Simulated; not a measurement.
**Cr2B (I4/mcm) under several functionals**

Plane-wave DFT with scalar-relativistic PAW potentials. The same structure was relaxed (cell and atoms, symmetry kept) in separate runs at each level. No spin polarisation.

Problem. How do the levels PBE, PBEsol, r2SCAN compare?

Solution.
| level | cutoff (eV) | k mesh | V (Å³/atom) | a (Å) | c (Å) | B0 (GPa) |
| --- | --- | --- | --- | --- | --- | --- |
| PBEsol | 420 | 12×12×12 | 9.125 | 5.085 | 4.234 | 314 |
| r2SCAN | 500 | 12×12×12 | 9.232 | 5.109 | 4.244 | 313 |
| PBE | 420 | 10×10×10 | 9.392 | 5.135 | 4.275 | 292 |

The usual order of volumes, PBEsol < PBE, holds here (9.125, 9.392 Å³/atom). As a rule PBEsol, built on the gradient expansion of slowly varying densities, lies between LDA and PBE; PBE's stronger gradient term for exchange weakens bonds. r2SCAN lies 1.7 % under PBE in volume. B0 goes from 314.0 to 292.5 GPa as the volume grows by 2.9 %; on one curve with B' = 4.1 the volume alone, B ∝ V^(−B'), would give 278.6 GPa, and the rest of the difference is the functional's own stiffness.

Spin polarisation was left out, and a magnetic state may lie lower.

Time and hardware: 18 of the runs behind this (inputs of 6 atoms) took 24 s to 1.7 min of wall time each (median 34 s), on 1 to 2 threads of various Arm Neoverse and Intel Xeon processors. The hosts were shared with other jobs. The program was a development build.
